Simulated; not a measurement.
## SCF questions for Fe

We look at Fe: a measured crystal structure (space group Im-3m), with 1 atom per cell. The computed pressure is over 10 GPa in size, so the cell is far from the computed equilibrium volume. Source: COD entry 9013475; it may be a high-temperature, high-pressure or metastable form.

```
Fe
1.0
    -1.44100    1.44100    1.44100
     1.44100   -1.44100    1.44100
     1.44100    1.44100   -1.44100
Fe
1
Direct
  0.00000 0.00000 0.00000
```

Atoms are numbered from 1 in the order listed.

The calculation used DFT, LDA, PAW, plane waves, scalar-relativistic.

* Plane-wave cutoff: 420 eV
* k-point mesh: 13×13×13 (Γ-centred)
* Occupations: Fermi–Dirac smearing, 0.05 eV
* Valence electrons: 16
* Spin: collinear, starting moments Fe1 4.00 μB

The total moment includes the space between the atomic spheres.

The starting density is a sum of atomic densities. β is the mixing step of the charge; the magnetisation has a step of its own, which the program sets unless it is named.

With one magnetic atom in the cell its copies can only be parallel; orders in a larger cell may lie lower. Only one magnetic start was run, with no search, so the state need not be the lowest.

Default run: converged in 8 iterations, spin-polarised, site moments Fe1 2.22 μB, total 2.19 μB per cell, no gap on the k-mesh. The search for lower states is off, and runs that name a mixer don't switch to direct minimisation.

(1) Outcome with 2 bands beyond the filled ones (limit 70 iterations)?

(2) What happens with Broyden, β 0.5, history 2, no preconditioner (limit 70 iterations)?

(3) Outcome with cutoff 600 eV?

(4) What happens with linear mixing, β 0.7, Kerker (limit 70 iterations)?

(5) Change to iteration limit 8. Does it converge, and to what?

(6) Rank these settings by the iterations they needed, fewest first.
A. Anderson, β 0.2, history 4, no preconditioner
B. iteration limit 8
C. Broyden, β 0.5, history 2, no preconditioner

## Answers

(1) Converged in 8 iterations: the same free energy.

(2) Converged in 14 iterations: the same free energy.

(3) Converged in 8 iterations: free energy shifted by -1.6 meV/atom.

(4) Not converged after 70 iterations. The residual swings between 2e-01 and 2e+01 eV, and the moment between 2.1 and 2.4 μB, without settling.

(5) Converged in 8 iterations: the same free energy.

(6) B (8), C (14), A (18).

Timing: 7 timed runs behind this (1 unconverged or failed) lasted 1.4 to 8 s of wall time each (median 2.1 s), on 2 threads of Arm Neoverse V1. Launch command: `dft run input.yaml --threads 2 --pin off --max-ram 5120MiB --backend cpu --events-out ev --progress --plain --runs-dir out`. The hosts were shared, so the times are rough. The program was a development build.
